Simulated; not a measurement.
# GeAs: a relaxation

Aim: relax the cell and atoms of GeAs.

Computed with an electronic-structure code (DFT LDA, scalar-relativistic, plane waves, PAW, unless a step's input says otherwise).

### 1 The system as given

It takes space group I4mm (No. 107, tetragonal). Conventional cell: a = 3.715 Å, b = 3.715 Å, c = 5.832 Å, α = 90.00°, β = 90.00°, γ = 90.00°. Around Ge (site symmetry 4mm) lie 5 As at 2.41 to 2.67 Å. Around As (site symmetry 4mm) lie 5 Ge at 2.41 to 2.67 Å.

Coordinates:

```
Ge As
1.0
    -1.85750    1.85750    2.91600
     1.85750   -1.85750    2.91600
     1.85750    1.85750   -2.91600
Ge As
1 1
Direct
  0.00000 0.00000 0.00000
  0.41400 0.41400 0.00000
```

The structure comes from the Crystallography Open Database.

### 2 Probe: one point at the start

The input, input.yaml:

```yaml
crystal:
  lattice:
    - [-1.8575, 1.8575, 2.916]
    - [1.8575, -1.8575, 2.916]
    - [1.8575, 1.8575, -2.916]
  atoms:
    - { symbol: Ge, position: [0.0, 0.0, 0.0] }
    - { symbol: As, position: [0.414, 0.414, 0.0] }
basis:
  ecutwfc: 420
kpoints:
  mp_grid: { grid: [6, 6, 6] }
hamiltonian:
  xc: lda
scf:
  occupations: { method: gaussian, width: 0.1 }
output:
  forces: true
  stress: true
  eigenvalues: true
```

Output (excerpt; [...] marks lines left out):

```text
Warning: RAYON_NUM_THREADS=1 ignored (pool sized by the plan → 1); use --threads N
[...]
Pseudopotentials: kind: paw
Pseudopotential: Ge, paw, valence charge 14, recommended cutoff 420 eV (normal), Ge.paw
Pseudopotential: As, paw, valence charge 15, recommended cutoff 420 eV (normal), As.paw
Functional definition: SPW92
[...]
Crystal: 2 atoms, lattice volume = 40.244 Å³
Basis set: ecut = 420 eV, 797 PW (Γ)
Bands: 19, of which v1, the nominal top of the filled ones, is band 15 counted from 1 (14 counted from 0)
Symmetry: 8 space group operations
Space group: I4mm (ITA 107), of the structure as read, at distance tolerance 3.4e-5 Å
k-points: 30 of 216 (time reversal used)
[...]
SCF iter   1: F=—  HF=-8989.259904 eV  |F-HF|=—  |Δ(HF+E_count)|=         —  Δρ=4.41e-3  dr2=4.21e-3  ethr=1.77e-3  ⟨swp⟩=5.3  Hψ=2658  notcnv=0
[...]
SCF iter   6: F=-8989.257112 eV  HF=-8989.257112 eV  |F-HF|=2.99e-9  |Δ(HF+E_count)|=  4.00e-10  Δρ=3.37e-6  dr2=2.99e-9  ethr=3.45e-10  ⟨swp⟩=5.0  Hψ=2041  notcnv=0
[...]
SCF converged after 6 iterations
Free energy (F): -8989.257112 eV
[...]
E sigma→0 (E₀):  -8989.254218 eV
Entropy (-TS):   -0.005788 eV (-2.894 meV/atom)
Fermi energy:    10.223171 eV
[...]
--- Forces (eV/Å), atoms counted from 1 ---
  atom   1  Ge    -0.00000000    -0.00000000    -0.61369125
  atom   2  As     0.00000000     0.00000000     0.61368451
[...]
--- Stress (GPa, compression-positive) ---
       -4.559778       0.000000      -0.000000
        0.000000      -4.559778      -0.000000
       -0.000000       0.000000       3.578321
  P = ⅓ Tr σ = -1.8471 GPa (-18.471 kbar)
--- Band table (eV; the first three rows and the last of 30) ---
  k-point 0: bands = ["-25.4713", "-25.4678", "-25.4510", "-25.4473", "-25.4473", "-14.4395", "-14.4372", "-14.4306", "-14.4165", "-14.4165", "-3.7681", "7.6123", "9.3605", "9.3605", "9.3916", "14.2938", "14.6193", "14.6193", "16.4326"]
[...]
```

Wall time 2.7 s (1 thread of an Arm CPU, shared host); peak memory 0.3 GiB.

The probe gives pressure -1.8 GPa, largest force 0.61 eV/Å, gap on this mesh none (metal). With stress or forces this large, a rough relaxation on a coarse mesh goes ahead of the careful one.

### 3 Rough relaxation on the coarse mesh

Edit input.yaml of step 2 so:

```diff
@@ -11,3 +11,3 @@
 kpoints:
-  mp_grid: { grid: [6, 6, 6] }
+  mp_grid: { grid: [8, 8, 8] }
 hamiltonian:
@@ -20 +20,6 @@
   eigenvalues: true
+relax:
+  adjacent_minimum: "off"
+  f_tol: 0.05
+  max_steps: 80
+  cell: { stress_tol: 0.5 }
```

Output:

```text
Warning: RAYON_NUM_THREADS=1 ignored (pool sized by the plan → 1); use --threads N
Engine: dft, aarch64-unknown-linux-gnu
Pseudopotentials: kind: paw
Pseudopotential: Ge, paw, valence charge 14, recommended cutoff 420 eV (normal), Ge.paw
Pseudopotential: As, paw, valence charge 15, recommended cutoff 420 eV (normal), As.paw
Functional definition: SPW92
  exchange = slater_x
  correlation = pw_c
Crystal: 2 atoms, lattice volume = 40.244 Å³
Basis set: ecut = 420 eV, 797 PW (Γ)
Bands: 19, of which v1, the nominal top of the filled ones, is band 15 counted from 1 (14 counted from 0)
Symmetry: 8 space group operations
Space group: I4mm (ITA 107), of the structure as read, at distance tolerance 3.4e-5 Å
k-points: 59 of 512 (time reversal used)
Non-local potential: Ge, projectors of the file, l = 0: 2, l = 1: 2, l = 2: 3, l = 3: 1
Non-local potential: As, projectors of the file, l = 0: 2, l = 1: 2, l = 2: 3, l = 3: 1
PAW form: soft (Blöchl's): semilocal exchange-correlation on the pseudo side does not see the compensation charge
PAW frozen core: Ge, regenerated for the run's functional, and the local potential with it (the file was generated under x = pbe(κ = 0.804, μ = 0.2195149727645171), c = pbe(β = 0.06672455060314922))
PAW frozen core: As, regenerated for the run's functional, and the local potential with it (the file was generated under x = pbe(κ = 0.804, μ = 0.2195149727645171), c = pbe(β = 0.06672455060314922))
PAW one-centre angular grid: Ge, 590 points (default); XC on 64 Gauss nodes
PAW one-centre angular grid: As, 590 points (default); XC on 64 Gauss nodes
Initial density: superposition of atomic densities (neutral atoms: chi_scale 0, normalization atom), corrected by the library's trained network
Initial wavefunctions: pseudopotential atomic-orbital guess
Functional: x = slater, c = lda
SCF iter   1: F=—  HF=-8989.288726 eV  |F-HF|=—  |Δ(HF+E_count)|=         —  Δρ=4.73e-3  dr2=4.69e-3  ethr=1.77e-3  ⟨swp⟩=5.3  Hψ=5215  notcnv=0
preconditioner: auto → Kerker (q_TF=auto, 2.583 Å⁻¹)  [metal: Δε(μ)=0.044 eV  Ē_g=20.635 eV  σ=0.100 eV  W_gap=0.24  n_scr=14 (ndim 8)  ℏωp=25.5 eV  f_vac=0.000  D(μ)=1.01/eV (n_scr^D=8)]
SCF iter   2: F=—  HF=-8989.286540 eV  |F-HF|=—  |Δ(HF+E_count)|=   2.19e-3  Δρ=2.79e-3  dr2=1.97e-3  ethr=1.62e-5  ⟨swp⟩=1.7  Hψ=2036  notcnv=0
SCF iter   3: F=—  HF=-8989.285921 eV  |F-HF|=—  |Δ(HF+E_count)|=   6.19e-4  Δρ=5.44e-4  dr2=1.39e-4  ethr=6.80e-6  ⟨swp⟩=1.9  Hψ=1210  notcnv=0
SCF iter   4: F=—  HF=-8989.285862 eV  |F-HF|=—  |Δ(HF+E_count)|=   5.88e-5  Δρ=1.56e-4  dr2=9.05e-6  ethr=4.80e-7  ⟨swp⟩=2.0  Hψ=1962  notcnv=0
SCF iter   5: F=—  HF=-8989.285857 eV  |F-HF|=—  |Δ(HF+E_count)|=   5.44e-6  Δρ=7.93e-5  dr2=1.95e-6  ethr=3.12e-8  ⟨swp⟩=2.0  Hψ=1959  notcnv=0
SCF iter   6: F=—  HF=-8989.285856 eV  |F-HF|=—  |Δ(HF+E_count)|=   8.48e-7  Δρ=2.20e-5  dr2=1.48e-7  ethr=6.73e-9  ⟨swp⟩=2.0  Hψ=1959  notcnv=0
SCF iter   7: F=-8989.285856 eV  HF=-8989.285856 eV  |F-HF|=6.12e-8  |Δ(HF+E_count)|=   1.94e-8  Δρ=1.05e-5  dr2=2.14e-8  ethr=3.45e-10  ⟨swp⟩=5.1  Hψ=4259  notcnv=0
SCF 1 converged in 7 iterations: F = -8989.285856 eV  dr2 = 2.14e-8
relax step   1: F+E_penalty+E_count = -8989.28585564 eV  Δ(F+E_penalty+E_count) = +0.000e0 eV  max|allowed force component| = 5.350e-1 eV/Å  Δτ_max = 0.0000 Å  P = -1.541 GPa  Ω = 40.244 Å³  (7 SCF iters, dr2 threshold 1.00e-7 eV, accepted)
Crystal: 2 atoms, lattice volume = 38.642 Å³
Basis set: ecut = 420 eV, 765 PW (Γ)
Initial density: handed on by an earlier stage of this run
Initial wavefunctions: those handed on with the density
iter 1 solved again at ethr=5.94e-6 eV; its pass at ethr=3.10e-3 eV (dr2=1.72e-3 eV) is discarded
SCF iter   1: F=—  HF=-8989.316249 eV  |F-HF|=—  |Δ(HF+E_count)|=         —  Δρ=2.47e-3  dr2=1.81e-3  ethr=5.94e-6  ⟨swp⟩=1.4  Hψ=6329  notcnv=0
preconditioner: auto → Kerker (q_TF=auto, 2.601 Å⁻¹)  [metal: Δε(μ)=0.029 eV  Ē_g=20.848 eV  σ=0.100 eV  W_gap=0.16  n_scr=14 (ndim 8)  ℏωp=26.0 eV  f_vac=0.000  D(μ)=1.05/eV (n_scr^D=10)]
SCF iter   2: F=—  HF=-8989.315962 eV  |F-HF|=—  |Δ(HF+E_count)|=   2.87e-4  Δρ=1.54e-3  dr2=7.94e-4  ethr=5.94e-6  ⟨swp⟩=1.0  Hψ=1121  notcnv=0
SCF iter   3: F=—  HF=-8989.315752 eV  |F-HF|=—  |Δ(HF+E_count)|=   2.10e-4  Δρ=2.07e-4  dr2=2.28e-5  ethr=2.74e-6  ⟨swp⟩=2.0  Hψ=1372  notcnv=0
SCF iter   4: F=—  HF=-8989.315745 eV  |F-HF|=—  |Δ(HF+E_count)|=   7.73e-6  Δρ=1.19e-4  dr2=6.40e-6  ethr=7.85e-8  ⟨swp⟩=2.0  Hψ=1982  notcnv=0
SCF iter   5: F=—  HF=-8989.315743 eV  |F-HF|=—  |Δ(HF+E_count)|=   1.29e-6  Δρ=4.12e-5  dr2=9.31e-7  ethr=2.21e-8  ⟨swp⟩=2.1  Hψ=1607  notcnv=0
SCF iter   6: F=-8989.315743 eV  HF=-8989.315743 eV  |F-HF|=1.61e-8  |Δ(HF+E_count)|=   1.45e-7  Δρ=7.57e-6  dr2=2.82e-8  ethr=6.90e-10  ⟨swp⟩=5.0  Hψ=4801  notcnv=0
SCF 2 converged in 6 iterations: F = -8989.315743 eV  dr2 = 2.82e-8
relax step   2: F+E_penalty+E_count = -8989.31574325 eV  Δ(F+E_penalty+E_count) = -2.989e-2 eV  max|allowed force component| = 9.471e-2 eV/Å  Δτ_max = 0.0223 Å  P = +1.093 GPa  Ω = 38.642 Å³  energy of the carried Pulay correction = +3.330e-4 eV  (6 SCF iters, dr2 threshold 2.00e-7 eV, accepted)
Crystal: 2 atoms, lattice volume = 39.043 Å³
Basis set: ecut = 420 eV, 781 PW (Γ)
iter 1 solved again at ethr=8.24e-7 eV; its pass at ethr=3.10e-3 eV (dr2=2.39e-4 eV) is discarded
SCF iter   1: F=—  HF=-8989.317626 eV  |F-HF|=—  |Δ(HF+E_count)|=         —  Δρ=8.29e-4  dr2=2.61e-4  ethr=8.24e-7  ⟨swp⟩=2.1  Hψ=6235  notcnv=0
preconditioner: auto → Kerker (q_TF=auto, 2.596 Å⁻¹)  [metal: Δε(μ)=0.029 eV  Ē_g=20.778 eV  σ=0.100 eV  W_gap=0.16  n_scr=14 (ndim 8)  ℏωp=25.9 eV  f_vac=0.000  D(μ)=1.04/eV (n_scr^D=10)]
SCF iter   2: F=—  HF=-8989.317582 eV  |F-HF|=—  |Δ(HF+E_count)|=   4.34e-5  Δρ=5.29e-4  dr2=1.23e-4  ethr=8.24e-7  ⟨swp⟩=1.0  Hψ=1121  notcnv=0
SCF iter   3: F=—  HF=-8989.317543 eV  |F-HF|=—  |Δ(HF+E_count)|=   3.91e-5  Δρ=1.09e-4  dr2=6.26e-6  ethr=4.25e-7  ⟨swp⟩=2.3  Hψ=1542  notcnv=0
SCF iter   4: F=—  HF=-8989.317539 eV  |F-HF|=—  |Δ(HF+E_count)|=   3.93e-6  Δρ=6.80e-5  dr2=1.59e-6  ethr=2.16e-8  ⟨swp⟩=2.0  Hψ=1981  notcnv=0
SCF iter   5: F=-8989.317539 eV  HF=-8989.317539 eV  |F-HF|=5.97e-9  |Δ(HF+E_count)|=   1.71e-8  Δρ=1.25e-5  dr2=4.29e-8  ethr=6.90e-10  ⟨swp⟩=3.0  Hψ=4460  notcnv=0
SCF 3 converged in 5 iterations: F = -8989.317539 eV  dr2 = 4.29e-8
relax step   3: F+E_penalty+E_count = -8989.31753941 eV  Δ(F+E_penalty+E_count) = -1.796e-3 eV  max|allowed force component| = 3.961e-3 eV/Å  Δτ_max = 0.0083 Å  P = -0.034 GPa  Ω = 39.043 Å³  energy of the carried Pulay correction = +2.484e-4 eV  (5 SCF iters, dr2 threshold 2.00e-7 eV, accepted)
Initial wavefunctions: pseudopotential atomic-orbital guess (no wavefunctions were taken with the density)
iter 1 solved again at ethr=5.75e-8 eV; its pass at ethr=3.10e-3 eV (dr2=1.67e-5 eV) is discarded
SCF iter   1: F=—  HF=-8989.317283 eV  |F-HF|=—  |Δ(HF+E_count)|=         —  Δρ=2.50e-5  dr2=9.97e-8  ethr=5.75e-8  ⟨swp⟩=2.8  Hψ=7659  notcnv=0
preconditioner: auto → Kerker (q_TF=auto, 2.596 Å⁻¹)  [metal: Δε(μ)=0.031 eV  Ē_g=20.782 eV  σ=0.100 eV  W_gap=0.17  n_scr=14 (ndim 8)  ℏωp=25.9 eV  f_vac=0.000  D(μ)=1.05/eV (n_scr^D=10)]
SCF iter   2: F=—  HF=-8989.317284 eV  |F-HF|=—  |Δ(HF+E_count)|=   6.78e-7  Δρ=1.98e-5  dr2=8.86e-8  ethr=3.44e-10  ⟨swp⟩=2.0  Hψ=1958  notcnv=0
SCF iter   3: F=—  HF=-8989.317284 eV  |F-HF|=—  |Δ(HF+E_count)|=   4.66e-9  Δρ=8.91e-6  dr2=2.23e-8  ethr=3.05e-10  ⟨swp⟩=1.0  Hψ=1121  notcnv=0
SCF iter   4: F=-8989.317284 eV  HF=-8989.317284 eV  |F-HF|=4.35e-10  |Δ(HF+E_count)|=   9.33e-9  Δρ=1.54e-6  dr2=1.26e-9  ethr=6.90e-12  ⟨swp⟩=2.0  Hψ=4126  notcnv=0
SCF 4 converged in 4 iterations: F = -8989.317284 eV  dr2 = 1.26e-9
relax step   4: F+E_penalty+E_count = -8989.31728403 eV  Δ(F+E_penalty+E_count) = +2.554e-4 eV  max|allowed force component| = 3.946e-3 eV/Å  Δτ_max = 0.0000 Å  P = -0.033 GPa  Ω = 39.043 Å³  stress off target by 3.01e-1 GPa  SCF on the basis re-selected at this cell (its energy is not comparable with the rows above)  (4 SCF iters)
basis re-selected at this cell: Δ(F+E_penalty+E_count) = +2.554e-4 eV, ΔP = +0.001 GPa vs the last step (what re-selecting the basis moved, of the pressure what is left beyond the Pulay correction that the steps carried, after the strain that the cell walked since its last selection, with what the two solves' SCF thresholds leave and, on support functions, any second-order correction that the steps lacked; it is no measure of the basis error at this ecutwfc). This SCF's stress stands 3.01e-1 GPa from its target on what of the cell is left free (relax.cell.stress_tol is 5.00e-1 GPa) and its largest allowed force component is 3.95e-3 eV/Å (relax.f_tol is 5.00e-2 eV/Å): within both
SCF converged after 4 iterations
Free energy (F): -8989.317284 eV
Harris-Foulkes:  -8989.317284 eV  (|F-HF|=4.35e-10)
Internal energy: -8989.312046 eV  (E = F + TS)
E sigma→0 (E₀):  -8989.314665 eV
Entropy (-TS):   -0.005238 eV (-2.619 meV/atom)
Fermi energy:    10.810182 eV
--- Per-component energies (eV) ---
  E_band       = -345.709586
  E_kinetic    = 216.154098
  E_local      = -3819.742569  (includes V_loc(G=0)·N_el)
  E_nonlocal   = -245.318808
  E_hartree    = 1867.751618
  E_xc         = -155.091950
  E_vxc        = -145.838623  (∫ρ·V_xc dr)
  E_paw        = -3693.054066  (= ΣΔE_a)
  E_vpaw       = -86.469444  (= ΣTr[D̂ρ^β])
  E_aug_tail   = 0.000314  (compensation charges beyond the density's cutoff)
  E_ewald      = -3163.994238
  E_core_change = 3.983556  (= ΣΔE_core)
  E_smearing   = -0.005238  (= −TS)
  E_closure    = 0.000000  (closes the sum)
  Σ components = -8989.317284   (vs F -8989.317284, Δ=0.00e0)
--- Forces (eV/Å), atoms counted from 1 ---
  atom   1  Ge    -0.00000000    -0.00000000     0.00394575
  atom   2  As     0.00000000    -0.00000000    -0.00394567
  max |Σ_I F_I| component: 7.35e-8 eV/Å
--- Stress (GPa, compression-positive) ---
       -0.199811       0.000000      -0.000000
        0.000000      -0.199811       0.000000
       -0.000000       0.000000       0.300985
  P = ⅓ Tr σ = -0.0329 GPa (-0.329 kbar)
--- Band table (eV; the first three rows and the last of 59) ---
  k-point 0: bands = ["-25.0091", "-25.0042", "-24.9828", "-24.9806", "-24.9806", "-13.9839", "-13.9808", "-13.9783", "-13.9641", "-13.9641", "-3.5143", "8.3157", "9.6531", "9.6531", "10.1777", "14.3864", "15.5902", "15.5902", "16.7592"]
  k-point 1: bands = ["-25.0093", "-25.0033", "-24.9824", "-24.9808", "-24.9804", "-13.9868", "-13.9780", "-13.9773", "-13.9649", "-13.9629", "-3.1996", "6.5350", "8.9697", "9.5124", "12.0216", "14.1873", "14.7375", "14.9506", "18.0424"]
  k-point 2: bands = ["-25.0099", "-25.0012", "-24.9816", "-24.9813", "-24.9797", "-13.9946", "-13.9745", "-13.9712", "-13.9670", "-13.9601", "-2.2815", "4.9063", "7.7860", "8.1526", "10.5596", "13.8223", "15.1325", "16.1461", "18.9720"]
  k-point 58: bands = ["-25.0083", "-25.0049", "-24.9834", "-24.9782", "-24.9782", "-13.9921", "-13.9839", "-13.9812", "-13.9546", "-13.9546", "-0.9864", "2.7446", "7.0372", "7.6600", "7.6600", "13.9565", "19.3798", "19.3798", "20.4029"]
--- Relaxed structure (3 steps of the walk, 3 accepted, 1 SCFs on fresh bases) ---
  F+E_penalty+E_count = -8989.31728403 eV   max|allowed force component| = 3.946e-3 eV/Å   (the final SCF, on the basis selected at the relaxed cell)
  cell:  # Å, volume = 39.0428 Å³
    - [-1.8300044292476447, 1.8300044292476447, 2.9145838818750414]
    - [1.8300044292476447, -1.8300044292476447, 2.9145838818750414]
    - [1.8300044292476447, 1.8300044292476447, -2.9145838818750414]
  atoms:
    - { symbol: Ge, position: [-0.0052337955474949195, -0.0052337955474949195, 3.4871057240462504e-34] }
    - { symbol: As, position: [0.41923379554749485, 0.41923379554749485, -4.352749051233229e-33] }
```

Wall time 23 s (1 thread of an Arm CPU, shared host); peak memory 0.35 GiB.

The steps of the relaxation:

| step | E - E(step 1) (eV/cell) | largest force component (eV/Å) | pressure (GPa) | volume (Å³) |
| --- | --- | --- | --- | --- |
| 1 | 0.0000 | 0.5350 | -1.54 | 40.24 |
| 2 | -0.0299 | 0.0947 | 1.09 | 38.64 |
| 3 | -0.0317 | 0.0040 | -0.03 | 39.04 |
| 4 | -0.0314 | 0.0039 | -0.03 | 39.04 |

Step 1 is the start. Step 4 repeats the geometry before it on a plane-wave basis chosen anew for that cell, so its energy need not be comparable with the rows above.

Lengths and angles in the start's conventional setting:

|  | before | after | change |
| --- | --- | --- | --- |
| a (Å) | 3.715 | 3.660 | -1.5 % |
| b (Å) | 3.715 | 3.660 | -1.5 % |
| c (Å) | 5.832 | 5.829 | 0.0 % |
| volume (Å³/atom) | 20.12 | 19.52 | -3.0 % |
| shortest distance (Å) | 2.414 | 2.474 | +2.5 % |
| space group (0.01 Å) | I4mm | I4mm | same |

Forces and stress were held to the start's 8 operations: a distortion of lower symmetry was not tested.

(Continued in part 2 of 2.)
